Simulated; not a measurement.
Crystal: BW2.

```
CELL_PARAMETERS angstrom
-2.78400 2.78400 2.37200
2.78400 -2.78400 2.37200
2.78400 2.78400 -2.37200
ATOMIC_POSITIONS crystal
W 0.83080 0.66920 0.50000
W 0.33080 0.83080 0.16160
W 0.16920 0.33080 0.50000
W 0.66920 0.16920 0.83840
B 0.75000 0.75000 0.00000
B 0.25000 0.25000 0.00000
```

Base run:

| Item | Value |
| --- | --- |
| Program | unnamed code |
| Functional | r2SCAN |
| Potentials or basis | built-in PAW |
| Cutoff | 500 eV (not typed: the program's choice for these potentials) |
| k mesh | 5 × 5 × 5 |
| Occupations | fermi-dirac, width 0.05 eV |
| Spin | no spin polarisation |

Its results: band gap on the k mesh none (metal or under the smearing width); pressure 0.2 GPa; largest force 0.138 eV/Å.

**Question.** The run is repeated on the same cell with these changes: functional from r2SCAN to LDA; cutoff from 500 eV (not typed: the program's choice for these potentials) to 420 eV (not typed: the program's choice for these potentials). What comes out?

**Answer.** Band gap on the k mesh none (metal or under the smearing width); pressure -9.2 GPa; largest force 0.118 eV/Å.

Caveats: spin-orbit coupling is left out, which moves the levels of the heavy elements; the PAW data sets come from PBE, with cores solved anew for the run's functional, which leaves a small shift of forces and pressure.

Wall times with 6 atoms in the input: LDA band structure, 19 s; r2SCAN band structure, 25 s. They ran on 2 threads of Arm Neoverse N1. Launch command: `dft run input.yaml --threads 2 --pin off --max-ram 5632MiB --backend cpu --events-out ev --progress --plain --runs-dir out`. Each time covers all that its run computed. The hosts were shared, and the program was a development build.
